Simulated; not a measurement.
**Defect calculation, host ZrS2**

Method: DFT PBE, scalar-relativistic, plane waves, PAW. Settings: 420 eV cutoff, 2×2×2 k-mesh, shifted by half a step, Gaussian smearing of 0.01 eV, collinear spin in charge +1, +3 alone.

Host crystal, relaxed:

```
Zr S
1.0
     3.68521    0.00000    0.00000
    -1.84260    3.19148    0.00000
     0.00000    0.00000    6.75791
Zr S
1 2
Cartesian
  0.0000 0.0000 0.0000
  1.8426 1.0638 5.3096
  0.0000 2.1277 1.4483
```

Supercell of 27 atoms, rows in host cell vectors: 2 1 1; -1 1 1; -1 -2 1. Atoms relax at the host's cell from a start displaced at random by 0.06 Å near the defect, so other minima may exist. The cell is small, so energies carry finite-size errors of tenths of an eV. The host's Kohn–Sham gap is 1.14 eV. Atoms are taken from and returned to the elements' standard states. Charged cells are corrected for image charges with the computed static dielectric tensor (mean 36.6) and aligned with the host's potential at far atoms (alignment terms reach 0.98 eV; the program doubts the alignment in some charges, where it is up to 0.98 eV). No band-filling term is added, and the Fermi level counts from the host's valence band top.

Starting moments were lost in some runs.

The defect is an interstitial at (0.000, 0.000, 0.500) of the host cell.

```json
{"charge": "+3", "E_f at the valence band top (eV)": "-5.02", "over the neutral state (eV)": "-3.78", "moment (μB)": "0.50", "largest move (Å)": "0.17", "atoms near the site": "6 S at 2.72 Å, 2 Zr at 3.47 Å"}
{"charge": "+2", "E_f at the valence band top (eV)": "-3.71", "over the neutral state (eV)": "-2.48", "moment (μB)": "0.00", "largest move (Å)": "0.17", "atoms near the site": "6 S at 2.73 Å, 2 Zr at 3.39 Å"}
{"charge": "+1", "E_f at the valence band top (eV)": "-2.46", "over the neutral state (eV)": "-1.23", "moment (μB)": "0.00", "largest move (Å)": "0.18", "atoms near the site": "5 S at 2.72 Å, 1 S at 2.73 Å, 2 Zr at 3.38 Å"}
{"charge": "0", "E_f at the valence band top (eV)": "-1.23", "over the neutral state (eV)": "0.00", "moment (μB)": "0.00", "largest move (Å)": "0.20", "atoms near the site": "3 S at 2.73 Å, 3 S at 2.74 Å, 1 Zr at 3.27 Å, 1 Zr at 3.30 Å"}
```

Among the charges computed the stable one is +3 at the valence band top and stays so across the gap. In charge +2, +1, 0 the extra carrier would gain by moving to a band edge of the host, so it isn't bound in the gap. In charge +3, +1, 0 the cell has partly filled bands: a level of the defect may be part filled, the carrier may sit in the host's bands, or levels may cross between the k points, so transitions that involve it are doubtful. Other sites of the defect weren't tried. Fractional moments come from partly filled bands of the small cell.

Which element is it? Judge by the nearest distance in charge 0 and covalent radii.
A. Zr
B. Rh
C. Rb
D. Cd
E. Al

A. The nearest neighbour is S at 2.73 Å, and the summed covalent radii with S are 2.26 Å for Al, 2.49 Å for Cd, 3.25 Å for Rb, 2.47 Å for Rh, 2.80 Å for Zr, so Zr fits best. Bonds can miss such sums by a tenth of an ångström or more.

Cost: 7 of the runs behind this (inputs of 2 to 32 atoms) took 9.1 s to 2 min of wall time each (median 51 s), on 1 to 10 threads of various Arm Neoverse and Intel Xeon processors (where recorded). Among them: PBE single point (27 atoms), 9.1 s on 4 threads; PBE relaxation (4 runs, 28 atoms), 51 s to 2 min each on 4 threads. Launch command of the longest: `dft run input.yaml --threads 4 --pin off --max-ram 10240MiB --backend cpu --events-out ev --progress --plain --runs-dir out`. The times give a sense of scale, and aren't a controlled comparison. Some machines were shared, and the program was a development build.
